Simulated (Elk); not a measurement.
# BeSe at several volumes, all electrons

```
Be Se
1.0
     0.00000    2.58397    2.58397
     2.58397    0.00000    2.58397
     2.58397    2.58397    0.00000
Be Se
1 1
Direct
  0.00000 0.00000 0.00000
  0.75000 0.75000 0.75000
```

Atoms are numbered in the order listed.

Structure from Materials Project entry mp-1541 (possibly hypothetical), not relaxed further.

These are results of DFT, PBE, all-electron APW+lo, Dirac cores, scalar-relativistic bands (Elk 11.2.3 with local patches), not measurements.

Numerical set-up: a Γ-centred 9×9×9 k mesh, Fermi–Dirac smearing of 0.0272 eV, R·Kmax = 8 on the mean sphere radius, lmax = 10, no spin polarisation; no run of a second program bears this one out, and levels, gaps and moments can depend on Elk's basis and start.

Sphere radii are held at Be 1.66, Se 2.21 bohr in all runs.

| run | gap on the k mesh (eV) | sphere charge Be1 (e) | sphere charge Se2 (e) |
| --- | --- | --- | --- |
| V/V(cell) = 0.9405 | 2.61 | ? | 32.112 |
| V/V(cell) = 1 | 2.74 | ? | 32.068 |
| V/V(cell) = 1.06 | ? | 2.553 | 32.030 |

Problem. Give the missing entry: row "V/V(cell) = 1.06", column "gap on the k mesh (eV)".

Solution. 2.85.

Problem. Fill in "sphere charge Be1 (e)" for the row "V/V(cell) = 0.9405".

Solution. 2.634.

Problem. Give the missing entry: row "V/V(cell) = 1", column "sphere charge Be1 (e)".

Solution. 2.591.

Timing: 3 timed runs behind this (inputs of 2 atoms) needed 52 to 90 s of wall time each, on one thread of Arm Neoverse N1 (where recorded). Launch command of the longest: `OMP_NUM_THREADS=1 elk`. Some hosts were shared with other jobs, which can slow a run.
